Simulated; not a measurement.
Magnetic orders of ZnNi

Theory: DFT r2SCAN, scalar-relativistic, plane waves, PAW.

```
Zn Ni
1.0
     2.75418    0.00000    0.00000
     0.00000    2.75418    0.00000
     0.00000    0.00000    3.21400
Zn Ni
1 1
Direct
  0.50000 0.50000 0.50000
  0.00000 0.00000 0.00000
```

The plane-wave cutoff is 500 eV. The Γ-centred k-mesh is 16×16×14, the occupation rule is Gaussian smearing, 0.1 eV and the list of starting moments (μB, in atom order) is 0 3.5. The check for lower electronic states after the SCF is off.

All runs keep this geometry, which isn't relaxed for the lowest state (largest force there 0.000 eV/Å, pressure -7.9 GPa); relaxing each order can shift differences of a few meV. Site moments are spin moments in atom-centred spheres that scale with the neighbour distance. The states are those that the runs reached from these starts; a lower one can exist. No antiferromagnetic start is among these.

Starts tried: no spin; large parallel starting moments. Which state comes out lowest, and what are the moments?

All starts lose their moments; the cell is non-magnetic at this level.

```csv
start,ends,energy above lowest (meV/atom),site moments (μB),gap on mesh (eV),P (GPa)
no spin,non-magnetic,0.00,none over 0.05,metal,-7.9
large parallel starting moments,non-magnetic,0.00,none over 0.05,metal,-7.9
```

Cost: 2 runs of about 2.9 core-minutes in all, on Intel Xeon (Ice Lake) (shared hosts).